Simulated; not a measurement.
The system is FeSb.

```xyz
4
Lattice="4.0600 0.0000 0.0000 -2.0300 3.5161 0.0000 0.0000 0.0000 5.1300" Properties=species:S:1:pos:R:3 pbc="T T T"
Sb    2.0300    1.1720    3.8475
Sb    0.0000    2.3440    1.2825
Fe    0.0000    0.0000    2.5650
Fe    0.0000    0.0000    0.0000
```

* Program: an electronic-structure code
* Task: relaxation of cell and atoms
* Functional: LDA
* Potentials or basis: built-in PAW
* Cutoff: 420 eV (not typed: the program's choice for these potentials)
* k mesh: 8 × 8 × 5
* Occupations: fermi-dirac, width 0.05 eV
* Spin: collinear spin, ferromagnetic start
* Starting moments: [0.0, 0.0, 3.0, 3.0] μB

At the start: volume 18.31 Å³/atom.

How do energy, volume and symmetry change on relaxing?

It ends after 5 steps and the volume is 16.21 Å³/atom (-11.4 %); space group P6_3/mmc (No. 194, to 0.05 Å); moment 2.05 μB per cell.

The path:
| step | energy change (eV) | largest force (eV/Å) | volume (Å³) |
| --- | --- | --- | --- |
| 1 | 0.0000 | 0.0000 | 73.23 |
| 2 | -0.3920 | 0.0000 | 63.29 |
| 3 | -0.4080 | 0.0000 | 65.29 |
| 4 | -0.4098 | 0.0000 | 64.85 |
| 5 | -0.4059 | 0.0000 | 64.85 |

Final structure:
```
Sb Fe
1.0
     3.90330    0.00000    0.00000
    -1.95165    3.38036    0.00000
     0.00000    0.00000    4.91496
Sb Fe
2 2
Direct
  0.66667 0.33333 0.75000
  0.33333 0.66667 0.25000
  0.00000 0.00000 0.50000
  0.00000 0.00000 0.00000
```

Caveat: the plane-wave basis is chosen anew once the cell has moved, so the energies of steps on either side of that aren't comparable; the volume moved by -11 % from the deposited cell, more than functionals usually miss; only a ferromagnetic start was run, and an antiferromagnetic order may lie lower in energy; the PAW data sets come from PBE, with cores solved anew for the run's functional, which leaves a small shift of forces and pressure.

Cost: the LDA cell relaxation behind this (4 atoms in its input) took 35 s (wall time) on 2 threads of Intel Xeon Platinum 8259CL (Skylake/Cascade Lake), with a peak memory of 0.52 GiB. Command: `dft run input.yaml --threads 2 --pin off --max-ram 5632MiB --backend cpu --events-out ev --progress --plain --runs-dir out`. The host was shared with other jobs. The program was a development build.
